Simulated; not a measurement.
**GeS under changes of volume**

One of the cells (20.648 Å³/atom); the others are scaled copies at fixed shape and fractional positions:

```xyz
4
Lattice="1.9341 -5.5290 0.0000 1.9341 5.5290 0.0000 0.0000 0.0000 3.8618" Properties=species:S:1:pos:R:3 pbc="T T T"
Ge    1.9341    3.9997    0.9654
Ge    1.9341   -3.9997    2.8963
S     1.9341    1.6487    0.9654
S     1.9341   -1.6487    2.8963
```

Measurements of this composition are mostly on another form, of space group No. 62.

```yaml
Program: an electronic-structure code
Functional: LDA
Potentials_or_basis: all-electron LAPW, scalar-relativistic
Cutoff: 250 eV (chosen from the basis error)
Basis_error_allowed: 0.002 eV/atom
k_mesh: 7 × 7 × 7
Occupations: fermi-dirac, width 0.05 eV
Spin: no spin polarisation
```

| volume (Å³/atom) | energy over the lowest point (meV/atom) | pressure (GPa) | gap on the mesh (eV) | largest force (eV/Å) |
| --- | --- | --- | --- | --- |
| 19.409 | 0.00 | 0.7 | 0.51 | 0.499 |
| 19.822 | 0.28 | -0.8 | 0.58 | 0.352 |
| 20.235 | 4.23 | -2.2 | 0.65 | 0.216 |
| 20.648 | 11.52 | -3.4 | 0.72 | 0.090 |
| 21.061 | 21.79 | -4.5 | 0.78 | 0.131 |
| 21.474 | 34.75 | -5.5 | 0.84 | 0.260 |
| 21.887 | ? | ? | ? | ? |

What does the run at 21.887 Å³/atom give?

Energy over the lowest point 50.13 meV/atom; pressure -6.4 GPa; gap on the mesh 0.90 eV; largest force 0.382 eV/Å.

Worked out: A Birch-Murnaghan fit of order 3 (a polynomial in V^(-2/3)) to the other rows has its minimum at 19.58 Å³/atom with B0 = V·E''(V) = 72 GPa and B' = 4.0 at fixed shape and positions, which overstates the stiffness. It gives 50.14 meV/atom at 21.887 Å³/atom, against the run's 50.13, and -dE/dV = -6.4 GPa, against -6.4. A straight line through the other rows of the gap, of slope 3.28 eV per unit of ln V, extrapolates to 0.91 eV, against the run's 0.90.

Energies are extrapolated to zero smearing.

Caveats: an odd mesh through Γ misses points on the zone boundary, where band edges often lie. Spin-orbit coupling on Ge is left out.

Cost: 7 timed runs behind this (LDA single point; inputs of 4 atoms) took 22 to 33 s of wall time each (median 30 s), on 2 threads of AMD EPYC 7R43 (Zen 3). Launch command: `dft run input.yaml --threads 2 --pin off --max-ram 6144MiB --backend cpu --events-out ev --progress --plain --runs-dir out`. The hosts were shared, so the times are rough. The program was a development build.
